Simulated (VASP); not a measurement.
Here is a VASP 6.6.1 calculation.

INCAR

```
  PREC = Accurate
  ENCUT = 520
  EDIFF = 1E-7
  ISMEAR = 0
  SIGMA = 0.1
  LREAL = F
  LASPH = T
  NELM = 120
  ALGO = Normal
  ISIF = 3
  LWAVE = F
  LCHARG = F
  GGA = PE
  IBRION = 2
  NSW = 60
  EDIFFG = -0.005
  POTIM = 0.3
  KPAR = 4
```

The input KPOINTS:

```
Automatic mesh
0
Gamma
  4 4 4
```

Contents of POSCAR:

```
MgTe2                                   
1.0
    7.1051464460      0.0000000000      0.0000000000
    0.0000000000      7.1051464460      0.0000000000
   -0.0000000000      0.0000000000      7.1051464460
  Mg              Te            
     4     8
Direct
     0.0000000000000000    0.0000000000000000    0.0000000000000000
     0.5000000000000000    0.0000000000000000    0.5000000000000000
     0.5000000000000000    0.5000000000000000    0.0000000000000000
     0.0000000000000000    0.5000000000000000    0.5000000000000000
     0.3866527312620502    0.3866527312620502    0.3866527312620502
     0.1133472687379499    0.6133472687379500    0.8866527312620500
     0.8866527312620500    0.1133472687379499    0.6133472687379500
     0.6133472687379500    0.8866527312620500    0.1133472687379499
     0.6133472687379500    0.6133472687379500    0.6133472687379500
     0.8866527312620500    0.3866527312620502    0.1133472687379499
     0.1133472687379499    0.8866527312620500    0.3866527312620502
     0.3866527312620502    0.1133472687379499    0.8866527312620500
```

Potentials or basis: VASP PAW PBE potentials, release 64 (Mg, Te).

The run is started by

```sh
$ cat potpaw_PBE.64/Mg/POTCAR potpaw_PBE.64/Te/POTCAR > POTCAR
$ mpirun -np 4 vasp_std > vasp.out
```

Predict the relaxed volume.

29.89 Å³/atom.

Predict the space group after relaxing (to 0.05 Å).

Pa-3 (No. 205).

Estimate the band gap on the k mesh.

1.12 eV, indirect (least direct gap 1.13 eV).

What does it give for the relaxed cell?

a = 7.105 Å, b = 7.105 Å, c = 7.105 Å, α = 90.00°, β = 90.00°, γ = 90.00°.

Final structure:
```
Mg Te
1.0
     7.10542    0.00000    0.00000
     0.00000    7.10542    0.00000
     0.00000    0.00000    7.10542
Mg Te
4 8
Direct
  0.00000 0.00000 0.00000
  0.50000 0.00000 0.50000
  0.50000 0.50000 0.00000
  0.00000 0.50000 0.50000
  0.38663 0.38663 0.38663
  0.11337 0.61337 0.88663
  0.88663 0.11337 0.61337
  0.61337 0.88663 0.11337
  0.61337 0.61337 0.61337
  0.88663 0.38663 0.11337
  0.11337 0.88663 0.38663
  0.38663 0.11337 0.88663
```

Caveat: spin-orbit coupling is left out, which moves the levels of the heavy elements. A k mesh can miss the band edges.

Timing: the PBE cell relaxation behind this (12 atoms in its input) took 75 s of wall time on 4 MPI ranks of Intel Xeon Platinum 8488C (Sapphire Rapids). The host was shared with other jobs, which can slow a run.
